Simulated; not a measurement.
## Cost of a DFT run on Si₄₇Sn

```yaml
crystal:
  lattice:
    - [-3.318, 3.318, 9.954]
    - [6.636, -6.636, 0.0]
    - [6.636, 6.636, -6.636]
  atoms:
    - { symbol: Sn, position: [0.1337333333, 0.0668666667, 0.1003] }
    - { symbol: Si, position: [0.1337333333, 0.0668666667, 0.6003] }
    - { symbol: Si, position: [0.4670666667, 0.7335333333, 0.1003] }
    - { symbol: Si, position: [0.4670666667, 0.7335333333, 0.6003] }
    - { symbol: Si, position: [0.8004, 0.4002, 0.1003] }
    - { symbol: Si, position: [0.8004, 0.4002, 0.6003] }
    - { symbol: Si, position: [0.1666666667, 0.8333333333, 0.1497] }
    - { symbol: Si, position: [0.1666666667, 0.8333333333, 0.6497] }
    - { symbol: Si, position: [0.5, 0.5, 0.1497] }
    - { symbol: Si, position: [0.5, 0.5, 0.6497] }
    - { symbol: Si, position: [0.8333333333, 0.1666666667, 0.1497] }
    - { symbol: Si, position: [0.8333333333, 0.1666666667, 0.6497] }
    - { symbol: Si, position: [0.2664666667, 0.2335333333, 0.0] }
    - { symbol: Si, position: [0.2664666667, 0.2335333333, 0.5] }
    - { symbol: Si, position: [0.5998, 0.9002, 0.0] }
    - { symbol: Si, position: [0.5998, 0.9002, 0.5] }
    - { symbol: Si, position: [0.9331333333, 0.5668666667, 0.0] }
    - { symbol: Si, position: [0.9331333333, 0.5668666667, 0.5] }
    - { symbol: Si, position: [0.0998, 0.1996, 0.25] }
    - { symbol: Si, position: [0.0998, 0.1996, 0.75] }
    - { symbol: Si, position: [0.4331333333, 0.8662666667, 0.25] }
    - { symbol: Si, position: [0.4331333333, 0.8662666667, 0.75] }
    - { symbol: Si, position: [0.7664666667, 0.5329333333, 0.25] }
    - { symbol: Si, position: [0.7664666667, 0.5329333333, 0.75] }
    - { symbol: Si, position: [0.5329333333, 0.2664666667, 0.3997] }
    - { symbol: Si, position: [0.5329333333, 0.2664666667, 0.8997] }
    - { symbol: Si, position: [0.8662666667, 0.9331333333, 0.3997] }
    - { symbol: Si, position: [0.8662666667, 0.9331333333, 0.8997] }
    - { symbol: Si, position: [0.1996, 0.5998, 0.3997] }
    - { symbol: Si, position: [0.1996, 0.5998, 0.8997] }
    - { symbol: Si, position: [0.1666666667, 0.8333333333, 0.3503] }
    - { symbol: Si, position: [0.1666666667, 0.8333333333, 0.8503] }
    - { symbol: Si, position: [0.5, 0.5, 0.3503] }
    - { symbol: Si, position: [0.5, 0.5, 0.8503] }
    - { symbol: Si, position: [0.8333333333, 0.1666666667, 0.3503] }
    - { symbol: Si, position: [0.8333333333, 0.1666666667, 0.8503] }
    - { symbol: Si, position: [0.4002, 0.0998, 0.0] }
    - { symbol: Si, position: [0.4002, 0.0998, 0.5] }
    - { symbol: Si, position: [0.7335333333, 0.7664666667, 0.0] }
    - { symbol: Si, position: [0.7335333333, 0.7664666667, 0.5] }
    - { symbol: Si, position: [0.0668666667, 0.4331333333, 0.0] }
    - { symbol: Si, position: [0.0668666667, 0.4331333333, 0.5] }
    - { symbol: Si, position: [0.2335333333, 0.4670666667, 0.25] }
    - { symbol: Si, position: [0.2335333333, 0.4670666667, 0.75] }
    - { symbol: Si, position: [0.5668666667, 0.1337333333, 0.25] }
    - { symbol: Si, position: [0.5668666667, 0.1337333333, 0.75] }
    - { symbol: Si, position: [0.9002, 0.8004, 0.25] }
    - { symbol: Si, position: [0.9002, 0.8004, 0.75] }
kpoints:
  mp_grid: { grid: [3, 3, 2] }
scf:
  occupations: { method: fermi_dirac, width: 0.01 }
hamiltonian:
  xc: pbe
  pseudopotentials: { kind: paw }
output:
  forces: true
  stress: true
  populations: true
  efg: { quadrupole_moments_barn: { Sn: -0.132 }, contact_densities: true }
```

The quadrupole moment typed for Sn is that of the 23.9 keV Mössbauer state of ¹¹⁹Sn; the ground state has I = 1/2 and no quadrupole moment.

```sh
dft run input.yaml --threads 1 --pin off --max-ram 3072MiB --backend cpu --events-out ev --progress --plain --runs-dir out
```

It runs on 1 thread of Intel Xeon Platinum 8259CL CPU @ 2.50GHz (Skylake/Cascade Lake) (x86_64; 16 cores open to the job, memory cap 3.0 GiB, no GPU), a shared host with a load of 0.5 a core.

Q: How much time and memory should be set aside?

A: About 3.1 min of wall time (3.1 min of CPU time) and 1.9 GiB. The run holds 202 valence electrons in 149 bands, about 17195 plane waves a k-point and 10 irreducible k-points, and took 7 SCF iterations. Times on a shared host vary by tens of per cent.
